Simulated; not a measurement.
All numbers below come from DFT PBE, scalar-relativistic, plane waves, PAW.

Settings: cutoff 420 eV, Γ-centred mesh 9×9×6 on the computed 9-atom cell, Gaussian smearing of 0.10 eV; no spin polarisation.

```yaml
crystal:
  lattice:
    - [5.01169, -0.00751, -0.02833]
    - [-2.51235, 4.35149, 0.05669]
    - [-0.03866, 0.06701, 6.89328]
  atoms:
    - { symbol: Ta, position: [0.28862, 0.14431, 0.50000] }
    - { symbol: Ta, position: [0.84004, 0.18114, 0.16434] }
    - { symbol: Ta, position: [0.84004, 0.65889, 0.83566] }
    - { symbol: Si, position: [0.02973, 0.51486, 0.50000] }
    - { symbol: Si, position: [0.49391, 0.52233, 0.15947] }
    - { symbol: Si, position: [0.49391, 0.97157, 0.84053] }
    - { symbol: Ge, position: [0.64507, 0.82253, 0.50000] }
    - { symbol: Ge, position: [0.18435, 0.83936, 0.17153] }
    - { symbol: Ge, position: [0.18435, 0.34499, 0.82847] }
```

Is this geometry at equilibrium? Which atom feels the largest force?

It isn't. Atom 1 (Ta) feels (1.61, 0.93, 0.00) eV/Å, 1.855 eV/Å in size.

Give all forces and the stress.

```json
{"atom": "Ta1", "Fx": "1.606", "Fy": "0.927", "Fz": "0.000"}
{"atom": "Ta2", "Fx": "0.048", "Fy": "-0.295", "Fz": "0.174"}
{"atom": "Ta3", "Fx": "-0.231", "Fy": "0.189", "Fz": "-0.174"}
{"atom": "Si4", "Fx": "-0.822", "Fy": "-0.475", "Fz": "0.000"}
{"atom": "Si5", "Fx": "0.419", "Fy": "-0.478", "Fz": "0.413"}
{"atom": "Si6", "Fx": "-0.204", "Fy": "0.602", "Fz": "-0.413"}
{"atom": "Ge7", "Fx": "0.127", "Fy": "0.073", "Fz": "0.000"}
{"atom": "Ge8", "Fx": "-0.548", "Fy": "-0.139", "Fz": "-0.490"}
{"atom": "Ge9", "Fx": "-0.395", "Fy": "-0.405", "Fz": "0.490"}
```
Stress (GPa, compression positive):
```
 -7.89   0.73   0.28
  0.73  -8.72  -0.49
  0.28  -0.49 -11.90
```

Spin–orbit coupling is left out, which can shift energies with elements as heavy as these.

Run time: the PBE single point behind this (9 atoms in its input) took 65 s (wall time) on 2 threads (processor not recorded). The program was a development build.
